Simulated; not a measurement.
## MgS3 under changes of volume

One of the cells (18.721 Å³/atom); the others are scaled copies at fixed shape and fractional positions:

```xyz
4
Lattice="4.2306 0.0000 0.0000 0.0000 4.8304 0.0000 0.0000 0.0000 3.6644" Properties=species:S:1:pos:R:3 pbc="T T T"
S     2.1153    2.4152    2.3992
S     0.0000    0.0000    1.2652
S     2.1153    0.0000    2.0406
Mg    0.0000    2.4152    0.4025
```

The cell comes from a database or a generator and needn't be the stable form of this composition.

| Item | Value |
| --- | --- |
| Program | unnamed code |
| Functional | r2SCAN |
| Potentials or basis | built-in PAW |
| Cutoff | 500 eV (not typed: the program's choice for these potentials) |
| k mesh | 6 × 6 × 7 |
| Occupations | fermi-dirac, width 0.05 eV |
| Spin | no spin polarisation |

| volume (Å³/atom) | energy over the lowest point (meV/atom) | pressure (GPa) | largest force (eV/Å) |
| --- | --- | --- | --- |
| 17.598 | 16.45 | 5.1 | 0.136 |
| 17.973 | 6.89 | 3.2 | 0.082 |
| 18.347 | ? | ? | ? |
| 18.721 | 0.00 | -0.1 | 0.044 |
| 19.096 | 1.89 | -1.5 | 0.057 |
| 19.470 | 6.90 | -2.8 | 0.098 |
| 19.845 | 14.71 | -3.9 | 0.135 |

Task: What does the run at 18.347 Å³/atom give?

Result: Energy over the lowest point 1.55 meV/atom; pressure 1.4 GPa; largest force 0.043 eV/Å.

Worked out: A Birch-Murnaghan fit of order 3 (a polynomial in V^(-2/3)) to the other rows has its minimum at 18.70 Å³/atom with B0 = V·E''(V) = 74 GPa and B' = 4.0 at fixed shape and positions, which overstates the stiffness. It gives 1.55 meV/atom at 18.347 Å³/atom, against the run's 1.55, and -dE/dV = 1.4 GPa, against 1.4.

Energies are extrapolated to zero smearing.

Caveats: the PAW data sets come from PBE, with cores solved anew for the run's functional, which leaves a small shift of forces and pressure.

Run times: 7 timed runs behind this (r2SCAN single point; inputs of 4 atoms) took 10 to 14 s of wall time each (median 11 s), on 2 threads of Arm Neoverse V1. Launch command: `dft run input.yaml --threads 2 --pin off --max-ram 5632MiB --backend cpu --events-out ev --progress --plain --runs-dir out`. The hosts were shared with other jobs. The program was a development build.
